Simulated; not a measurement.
Runs of the program on NbPd2. It takes space group Immm (No. 71, orthorhombic). The conventional cell has a = 2.835 Å, b = 3.945 Å, c = 8.441 Å, α = 90.00°, β = 90.00°, γ = 90.00°. Pd (site symmetry mm2) is surrounded by 5 Nb at 2.81 Å and 7 Pd at 2.81 to 2.84 Å. Nb (site symmetry mmm) has 10 Pd at 2.81 Å and 2 Nb at 2.84 Å as nearest neighbours. The cell comes from a database or a generator and needn't be the stable form of this composition.

| level | cutoff (eV) | gap on the mesh (eV) | pressure (GPa) | relaxed volume (Å³/atom) |
| --- | --- | --- | --- | --- |
| BLYP | 420 | none | 0.0 | 16.71 |
| LDA | 420 | none | 0.0 | 14.91 |
| revPBE | 420 | none | 0.0 | 16.13 |
| RPBE | 420 | none | 0.0 | (b) |
| r2SCAN | 500 | none | 0.0 | 15.58 |
| PBEsol | 420 | none | 0.0 | (a) |

Alike in all rows: task relaxation of cell and atoms; potentials or basis built-in PAW; no spin polarisation; cell relaxed; k mesh 11 × 11 × 11; smearing fermi-dirac 0.05 eV.

Task: Fill in the values left out.

Result: (a) 15.26; (b) 16.23.

Caveats: the plane-wave basis is chosen anew once the cell has moved, so the energies of steps on either side of that aren't comparable; the PAW data sets come from PBE, with cores solved anew for the run's functional, which leaves a small shift of forces and pressure.

A k mesh can miss the band edges, and the runs leave out spin-orbit coupling on Nb, Pd.

A gap of «none» marks a metal or a gap under the smearing width.

Runs at the PBE level aren't shown here.

Wall-clock times with 3 atoms in the input: revPBE cell relaxation, 38 s; LDA cell relaxation, 43 s; RPBE cell relaxation, 45 s; PBEsol cell relaxation, 50 s; BLYP cell relaxation, 56 s; r2SCAN cell relaxation, 76 s. They ran on 2 threads of Arm Neoverse V2. Each time covers all that its run computed. The hosts were shared with other jobs. The program was a development build.
